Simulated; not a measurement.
**Varying the input for As**

The reference input for the program (plane-wave DFT with PAW):

```yaml
crystal:
  lattice:
    - [1.8797494575, 1.0852738553, 3.48577]
    - [-1.8797494575, 1.0852738553, 3.48577]
    - [0.0, -2.1705477106, 3.48577]
  atoms:
    - { symbol: As, position: [0.22754, 0.22754, 0.22754] }
    - { symbol: As, position: [0.77246, 0.77246, 0.77246] }
basis:
  ecutwfc: 420
kpoints:
  mp_grid: { grid: [6, 6, 6] }
hamiltonian:
  xc: pbe
scf:
  occupations: { method: gaussian, width: 0.1 }
output:
  forces: true
  stress: true
  eigenvalues: true
```

Command:

```bash
dft run input.yaml --threads 1 --pin off --max-ram 1331MiB --backend cpu --events-out ev --progress --plain --runs-dir out
```

The run converges in 6 SCF iterations on 32 irreducible k-points: pressure 3.47 GPa, largest force 0.108 eV/Å, no gap.

Settings here are deliberately varied, not converged. Each trial's input is given as a difference from the reference's; energies are extrapolated to zero smearing where there is one, and pressure is positive in compression.

Question: Trial 1 (one atom moved):

```diff
 crystal:
   atoms:
-    - { symbol: As, position: [0.77246, 0.77246, 0.77246] }
+    - { symbol: As, position: [0.7772413443, 0.7772413443, 0.7772413443] }
-basis:
-  ecutwfc: 420
+basis: {}
 kpoints:
-  mp_grid: { grid: [6, 6, 6] }
+  mp_grid: { grid: [1, 1, 1] }
 scf:
-  occupations: { method: gaussian, width: 0.1 }
+  occupations: { method: tetrahedron }
+  max_iter: 30
+  convergence: { dr2_threshold: "1e-8 eV" }
+  self_checks: high
```

What happens?

Answer: The run converges in 8 SCF iterations on 1 irreducible k-point: energy 5.33 eV per atom above the reference, pressure 70.27 GPa, largest force 3.977 eV/Å, gap on the sampled k-points 3.64 eV (the reference is a metal, so it comes from the sampling or the changed settings). It warns that the SCF threshold is loose for the stress; that the tetrahedra were set aside for another filling of the bands.

Question: Trial 2:

```diff
 kpoints:
-  mp_grid: { grid: [6, 6, 6] }
+  mp_grid: { grid: [5, 3, 4] }
 output:
-  eigenvalues: true
+  eigenvalues: false
```

What does the program give?

Answer: The run converges in 6 SCF iterations on 31 irreducible k-points: energy 29.9 meV per atom above the reference, pressure 3.58 GPa, largest force 0.355 eV/Å. It warns that the mesh lowers the symmetry.

Question: Trial 3:

```diff
 basis:
-  ecutwfc: 420
+  ecutwfc: "11 Ha"
 hamiltonian:
+  hubbard: { sites: [{ species: As, l: d, u_eff: -3.0 }] }
 scf:
-  occupations: { method: gaussian, width: 0.1 }
+  occupations: { method: methfessel_paxton, width: 0.29 }
+  max_iter: 53
+magnetization:
+  spin_polarized: true
```

What happens?

Answer: The run converges in 8 SCF iterations on 32 irreducible k-points: pressure 3.29 GPa, largest force 0.108 eV/Å, no gap, cell moment 0.00 μB. It warns that the cutoff lies under the recommended one, 420 eV for these potentials; that no starting moments were given; that the state wasn't tested for a lower one. Under a U the state reached may not be the lowest.

Question: Trial 4:

```diff
 basis:
+  ecutrho_ratio: 5
 hamiltonian:
-  xc: pbe
+  xc: blyp
 scf:
+  n_extra_bands: 2
+  max_iter: 2
 output:
-  stress: true
+  stress: false
```

What does the program give?

Answer: The run stops unconverged after 2 SCF iterations:

```text
Error: did not converge after 2 iterations: dr2 = 3.34e-3 (threshold 1.00e-7), under the density mixer `msr1`, which `scf.mixing.algorithm: auto` chose by the deck's other keys (type `scf.mixing.algorithm: msr1` to keep it); raise `scf.max_iter`, which need not help a stalled SCF …
```

Next try, with these keys changed back:

```diff
 scf:
-  max_iter: 2
+  max_iter: 69
```

The run converges in 6 SCF iterations on 32 irreducible k-points: largest force 0.107 eV/Å, no gap. Forces of BLYP on these PAW sets can be off by 10 %.

Question: Trial 5 (volume scaled):

```diff
 crystal:
   lattice:
-    - [1.8797494575, 1.0852738553, 3.48577]
-    - [-1.8797494575, 1.0852738553, 3.48577]
-    - [0.0, -2.1705477106, 3.48577]
+    - [1.8459359498, 1.0657516175, 3.423066904]
+    - [-1.8459359498, 1.0657516175, 3.423066904]
+    - [0.0, -2.1315032351, 3.423066904]
 scf:
-  occupations: { method: gaussian, width: 0.1 }
+  occupations: { method: fixed }
+  lower_state_search: "off"
+  max_iter: 60
 output:
+  populations: true
```

What happens?

Answer: The run converges in 6 SCF iterations on 32 irreducible k-points: energy 48.8 meV per atom above the reference, pressure 8.98 GPa, largest force 0.505 eV/Å, no gap. It warns that bands overlap at the filling; that the bands looked metallic on the way.

Question: Trial 6:

```diff
 kpoints:
-  mp_grid: { grid: [6, 6, 6] }
+  mp_grid: { grid: [3, 3, 3] }
 scf:
+  lower_state_search: "off"
+  n_extra_bands: 5
+  mixing: { algorithm: anderson, beta: 0.16 }
+  max_iter: 58
```

How does this run end?

Answer: The run converges in 8 SCF iterations on 6 irreducible k-points: energy 45.2 meV per atom below the reference, pressure 4.27 GPa, largest force 0.130 eV/Å, gap on the sampled k-points 1.33 eV (the reference is a metal, so it comes from the sampling or the changed settings).

Question: Trial 7:

```diff
 crystal:
   atoms:
-    - { symbol: As, position: [0.77246, 0.77246, 0.77246] }
+    - { symbol: As, position: [0.77246, 0.77246, 0.77246], spin: -4.0 }
 basis:
+  ecutrho_ratio: 6
+  xc_grid: 3
 kpoints:
-  mp_grid: { grid: [6, 6, 6] }
+  mp_grid: { kspacing: 1.3 }
 scf:
+  lower_state_search: "off"
+  mixing: { beta: 0.49 }
+  initial_density: { chi_scale: 0, normalization: atom }
+  max_iter: 70
 output:
+  populations: true
+magnetization:
+  spin_polarized: true
```

What happens?

Answer: The run converges in 14 SCF iterations on 4 irreducible k-points: energy 1.01 eV per atom above the reference, pressure 14.84 GPa, largest force 2.372 eV/Å, no gap, cell moment -0.73 μB.

Time and hardware: 9 timed runs behind this (inputs of 2 atoms; 1 unconverged or failed) lasted 1 to 5 s of wall time each (median 2.8 s), on one thread (processor not recorded). Of these: BLYP single point, 2.6 s; PBE single point (6 runs), 1 to 5 s each; PBE+U single point, 4.5 s. The times give a sense of scale, and aren't a controlled comparison. The program was a development build.
